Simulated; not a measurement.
**Magnetic orders of ScCuO2**

The calculation used an electronic-structure code, DFT r2SCAN, scalar-relativistic, plane waves, PAW.

```
Sc Cu O
1.0
     1.60775    0.92823    5.69633
    -1.60775    0.92823    5.69633
     0.00000   -1.85647    5.69633
Sc Cu O
1 1 2
Direct
  0.50000 0.50000 0.50000
  0.00000 0.00000 0.00000
  0.10520 0.10520 0.10520
  0.89480 0.89480 0.89480
```

```json
{
 "plane-wave cutoff": "500 eV",
 "Γ-centred k-mesh": "12×12×12",
 "occupation rule": "Gaussian smearing, 0.02 eV",
 "list of starting moments (μB, in atom order)": "0 2.5 0 0",
 "check for lower electronic states after the SCF": "asked for but not made"
}
```

All runs keep this geometry, which isn't relaxed for the lowest state (largest force there 0.834 eV/Å, pressure -0.7 GPa) and needn't be a stable compound; relaxing each order can shift differences of a few meV. Site moments are spin moments in atom-centred spheres that scale with the neighbour distance. The states are those that the runs reached from these starts; a lower one can exist. No antiferromagnetic start is among these.

Question: Starts tried: no spin; large parallel starting moments. Which state comes out lowest, and what are the moments?

Answer: All starts lose their moments; the cell is non-magnetic at this level.

| start | ends | energy above lowest (meV/atom) | site moments (μB) | gap on mesh (eV) | P (GPa) |
| --- | --- | --- | --- | --- | --- |
| no spin | non-magnetic | 0.00 | none over 0.05 | 2.33 | -0.7 |
| large parallel starting moments | non-magnetic | 0.00 | none over 0.05 | 2.33 | -0.7 |

Cost: 2 runs of about 2.5 core-minutes in all, on Arm Neoverse V2 (shared hosts).